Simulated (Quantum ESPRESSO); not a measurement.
CaNi2 under changes of volume

One of the cells (15.073 Å³/atom); the others are scaled copies at fixed shape and fractional positions:

```xyz
6
Lattice="0.0000 3.5627 3.5627 3.5627 0.0000 3.5627 3.5627 3.5627 0.0000" Properties=species:S:1:pos:R:3 pbc="T T T"
Ni    2.6720    2.6720    0.8907
Ni    2.6720    0.8907    2.6720
Ni    0.8907    2.6720    2.6720
Ni    0.8907    0.8907    0.8907
Ca    5.3440    5.3440    5.3440
Ca    3.5627    3.5627    3.5627
```

The cell is a database's computed one.

| Quantity | Value |
| --- | --- |
| Program | Quantum ESPRESSO 7.5 |
| Functional | PBE |
| Potentials or basis | SSSP 1.3 efficiency PBE |
| Cutoff | 748 eV |
| Density cutoff | 5987 eV |
| k mesh | 5 × 5 × 5 |
| Occupations | fermi-dirac, width 0.05 eV |
| Spin | collinear spin, ferromagnetic start |
| Starting moments | [1.0, 1.0, 1.0, 1.0, 0.0, 0.0] μB |

| volume (Å³/atom) | energy over the lowest point (meV/atom) | pressure (GPa) |
| --- | --- | --- |
| 14.169 | 38.81 | 10.1 |
| 14.470 | 22.30 | 7.4 |
| 14.772 | 10.62 | 4.9 |
| 15.073 | ? | ? |
| 15.375 | 0.00 | 0.7 |
| 15.676 | 0.20 | -1.1 |
| 15.978 | 3.58 | -2.7 |

Q: What does the run at 15.073 Å³/atom give?

A: Energy over the lowest point 3.34 meV/atom; pressure 2.7 GPa.

Worked out: A Birch-Murnaghan fit of order 3 (a polynomial in V^(-2/3)) to the other rows has its minimum at 15.51 Å³/atom with B0 = V·E''(V) = 92 GPa and B' = 4.5. It gives 3.35 meV/atom at 15.073 Å³/atom, against the run's 3.34, and -dE/dV = 2.8 GPa, against 2.7.

Energies are extrapolated to zero smearing.

Cost: 7 timed runs behind this (PBE single point; inputs of 6 atoms) took 2.9 to 4.5 min of wall time each (median 3.1 min), on 2 MPI ranks of Arm Neoverse V2. Launch command: `OMP_NUM_THREADS=1 mpirun -n 2 pw.x -nk 2 -in pw.in > pw.out`. The hosts were shared with other jobs, which can slow a run.
